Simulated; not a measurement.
# Ge2Pt: the cost of one run

Program: an electronic-structure code. Level of theory: DFT PBE, scalar-relativistic, plane waves, PAW. These are calculated values, not measurements.

3 further runs of the same task are left out: 1 that didn't finish, 2 set aside as unsound or not needed.

## (1) Starting point

The structure is orthorhombic, space group Pnnm (No. 58). The conventional cell has a = 5.825 Å, b = 6.273 Å, c = 2.998 Å, α = 90.00°, β = 90.00°, γ = 90.00°. Around Ge (site symmetry m) lie 3 Pt at 2.54 to 2.57 Å and 1 Ge at 2.54 Å. Around Pt (site symmetry 2/m) lie 6 Ge at 2.54 to 2.57 Å.

Structure file:

```cif
data_structure
_symmetry_space_group_name_H-M 'Pnnm'
_symmetry_Int_Tables_number 58
_cell_length_a 5.8248
_cell_length_b 6.2730
_cell_length_c 2.9981
_cell_angle_alpha 90.000
_cell_angle_beta 90.000
_cell_angle_gamma 90.000
_cell_volume 109.55
loop_
_atom_site_label
_atom_site_type_symbol
_atom_site_symmetry_multiplicity
_atom_site_Wyckoff_symbol
_atom_site_fract_x
_atom_site_fract_y
_atom_site_fract_z
_atom_site_occupancy
Ge1 Ge 4 g 0.16929 0.62766 0.00000 1
Pt1 Pt 2 a 0.00000 0.00000 0.00000 1
```

This cell was relaxed beforehand with the same method: volume 18.26 Å³/atom, gap on the mesh none (metal).

The unstrained cell comes from an earlier run at this level (6 atoms, E(σ→0) -42228.0061 eV, gap none (metal)).

## (2) At -2.0 %

input.yaml

```yaml
crystal:
  lattice:
    - [5.8248247866, 0.0, 0.0]
    - [0.0, 6.272974656, 0.0]
    - [0.0, 0.0, 2.9381361915]
  atoms:
    - { symbol: Ge, position: [0.1692850767, 0.6276623251, 0.0] }
    - { symbol: Ge, position: [0.8307149233, 0.3723376749, 0.0] }
    - { symbol: Ge, position: [0.3307149233, 0.1276623251, 0.5] }
    - { symbol: Ge, position: [0.6692850767, 0.8723376749, 0.5] }
    - { symbol: Pt, position: [0.0, 0.0, 0.0] }
    - { symbol: Pt, position: [0.5, 0.5, 0.5] }
basis:
  ecutwfc: 420
kpoints:
  mp_grid: { grid: [6, 6, 12] }
hamiltonian:
  xc: pbe
scf:
  occupations: { method: gaussian, width: 0.1 }
output:
  forces: true
  stress: true
  eigenvalues: true
relax:
  adjacent_minimum: "off"
  f_tol: 0.008
  max_steps: 40
```

Run with:

```bash
$ dft run input.yaml --threads 1 --pin off --max-ram 2560MiB --backend cpu --events-out ev --progress --plain --runs-dir out
```

**Question.** How long does this run take on 1 thread of AMD EPYC 7R43 (Zen 3), shared host, and how much memory does it need?

About 1.7 min, with a peak of 0.76 GiB.
